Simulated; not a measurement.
The system is CaC2.

```xyz
3
Lattice="1.9444 1.1226 3.9539 -1.9444 1.1226 3.9539 0.0000 -2.2452 3.9539" Properties=species:S:1:pos:R:3 pbc="T T T"
Ca    0.0000    0.0000    0.0000
C     0.0000    0.0000    5.3032
C     0.0000    0.0000    6.5585
```

The cell comes from a database or a generator and needn't be the stable form of this composition.

Base run:

| Property | Result |
| --- | --- |
| Program | unnamed code |
| Functional | LDA |
| Potentials or basis | built-in PAW |
| Cutoff | 420 eV |
| Density cutoff | 1680 eV |
| k mesh | 5 × 5 × 5 |
| Occupations | fermi-dirac, width 0.05 eV |
| Spin | no spin polarisation |

Its results: band gap on the k mesh 2.90 eV, indirect (least direct gap 3.79 eV); largest force 0.391 eV/Å.

Task: After a change of settings the same cell gave: band gap on the k mesh 5.47 eV, indirect (least direct gap 6.12 eV); largest force 1.468 eV/Å. Which change was it?
A. functional from LDA to HSE06
B. functional from LDA to r2SCAN0; cutoff from 420 eV to 500 eV; density cutoff from 1680 eV to 2000 eV
C. functional from LDA to PBEsol
D. functional from LDA to PBE0

Result: B.

r2SCAN0 gives the wider gap, since exact exchange removes part of the self-interaction.

Caveats: odd divisions of the mesh miss points on the zone boundary, where band edges often lie, so the gap on the mesh can be too wide; the PAW data sets come from PBE, with cores solved anew for the run's functional, which leaves a small shift of forces and pressure; the density of states is complete only up to the lowest level of the last band computed; forces of over 1 eV/Å show positions far from the minimum, so gaps and moduli don't describe the material at rest (some runs).

Not every run made on this cell is shown here.

Cost: 6 timed runs behind this (inputs of 3 atoms) needed 1.9 to 28 s of wall time each (median 12 s), on 2 threads of Arm Neoverse V1. Launch command: `dft run input.yaml --threads 2 --pin off --max-ram 5632MiB --backend cpu --events-out ev --progress --plain --runs-dir out`. The hosts were shared, and the program was a development build.
